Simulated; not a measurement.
**WO3: field gradients at two levels of theory**

Cell: a computed structure from the Materials Project (it need not be an observed phase), atoms as given.

```yaml
crystal:
  lattice:
    - [5.34024, 0.00000, 0.00000]
    - [0.00000, 7.46751, 0.00000]
    - [0.00000, 0.00000, 5.23798]
  atoms:
    - { symbol: W, position: [0.50000, 0.00000, 0.50000] }
    - { symbol: W, position: [0.00000, 0.50000, 0.00000] }
    - { symbol: W, position: [0.50000, 0.50000, 0.50000] }
    - { symbol: W, position: [0.00000, 0.00000, 0.00000] }
    - { symbol: O, position: [0.78250, 0.46403, 0.71614] }
    - { symbol: O, position: [0.28250, 0.03597, 0.78386] }
    - { symbol: O, position: [0.21750, 0.53597, 0.28386] }
    - { symbol: O, position: [0.71750, 0.96403, 0.21614] }
    - { symbol: O, position: [0.71750, 0.53597, 0.21614] }
    - { symbol: O, position: [0.21750, 0.96403, 0.28386] }
    - { symbol: O, position: [0.28250, 0.46403, 0.78386] }
    - { symbol: O, position: [0.78250, 0.03597, 0.71614] }
    - { symbol: O, position: [0.99174, 0.25000, 0.07172] }
    - { symbol: O, position: [0.49174, 0.25000, 0.42828] }
    - { symbol: O, position: [0.50826, 0.75000, 0.57172] }
    - { symbol: O, position: [0.00826, 0.75000, 0.92828] }
```

Atoms are numbered from 1 in the order listed; like atoms form one site, named after its first atom.

First run. Method: Kohn–Sham DFT, PBE, plane waves and PAW, scalar-relativistic, 420 eV cutoff, Γ-centred 4×3×4 k-points, Fermi–Dirac smearing 0.02 eV.

| site | atom | V_zz (10²¹ V/m²) | η |
| --- | --- | --- | --- |
| W | 1 | 0.74 | 0.48 |
| O5 | 5 | 2.81 | 0.06 |
| O13 | 13 | 2.78 | 0.02 |

Second run. The same atoms and settings, except that the functional is r2SCAN and the cutoff is 500 eV.

Problem. Given the first result, estimate the second.

Solution. 

```tsv
site	atom	V_zz	η	change of V_zz
W	1	0.70	0.40	-0.04
O5	5	3.11	0.04	+0.30
O13	13	3.07	0.01	+0.29
```

The largest change of V_zz is on O5, from 2.81 to 3.11. In per cent, |V_zz| changes by -5 on W, +10 to +11 on O (all sites that start above 0.5).

Without spin–orbit coupling the gradients at and beside W can be off by some per cent, at some sites by more.

Time and hardware: of two timed runs behind this (inputs of 16 atoms), the shorter took 29 s of wall time and the longer 56 s, on one thread of Arm Neoverse V1. Launch command: `dft run input.yaml --threads 1 --pin off --max-ram 2560MiB --backend cpu --events-out ev --progress --plain --runs-dir out`. The hosts were shared, and the program was a development build.
